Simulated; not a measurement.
Magnetic states of MnSe

```xyz
2
Lattice="0.0000 2.7240 2.7240 2.7240 0.0000 2.7240 2.7240 2.7240 0.0000" Properties=species:S:1:pos:R:3 pbc="T T T"
Mn    0.0000    0.0000    0.0000
Se    2.7240    2.7240    2.7240
```

Atoms are numbered in the order listed.

Conventional cell: a = 5.448 Å, b = 5.448 Å, c = 5.448 Å, α = 90.00°, β = 90.00°, γ = 90.00°. Mn (atom 1) is surrounded by 6 Se at 2.72 Å. Se (atom 2) is surrounded by 6 Mn at 2.72 Å.

The cell is COD entry 9008676, as deposited and not checked against the literature; nothing was relaxed. It is an old determination, and later ones may differ.

Other magnetic orders may lie lower; this is the state that the run reached.

All numbers below come from DFT, PBE, all-electron LAPW, scalar-relativistic.

Sampling and basis: a Γ-centred 10×10×10 k mesh, Fermi–Dirac smearing of 0.05 eV, basis error target 0.25 meV/atom. PBE unless a row says otherwise.

Energies are extrapolated to zero smearing; site moments are those inside atomic spheres.

```
                   run  E − E(first) (meV/atom)  spin moment Mn1 (μB)  cell spin moment (μB)  gap (eV)  P (GPa)
   ferromagnetic start                        0                     ?                   4.75      none     -1.4
  no spin polarisation                        ?                     0                      0      none        ?
spin-orbit coupling on                        –                     –                   4.74      none     -1.4
```

Q: Fill in "E − E(first) (meV/atom)" for the row "no spin polarisation".

A: 1140.

Q: Fill in "P (GPa)" for the row "no spin polarisation".

A: -18.0.

Q: Give the missing entry: row "ferromagnetic start", column "spin moment Mn1 (μB)".

A: 4.43.

From crystal-made all-electron datasets, the contact spin densities (averaged over the Thomson radius about each nucleus) in the first state are Mn1 -0.25, Se2 6.70 e/Å³ (up less down).

Q: What Fermi-contact hyperfine field is that at Se2?

A: B = (2μ0/3) μB ρs(0) = 7.769 T·Å³ × (6.70) = 52.1 T, parallel to the magnetisation of the spin-up electrons. Orbital and dipolar fields aren't included.

Time and hardware: 4 timed runs behind this (inputs of 2 atoms) took 17 s to 7.4 min of wall time each, on one thread (processor not recorded). The program was a development build.
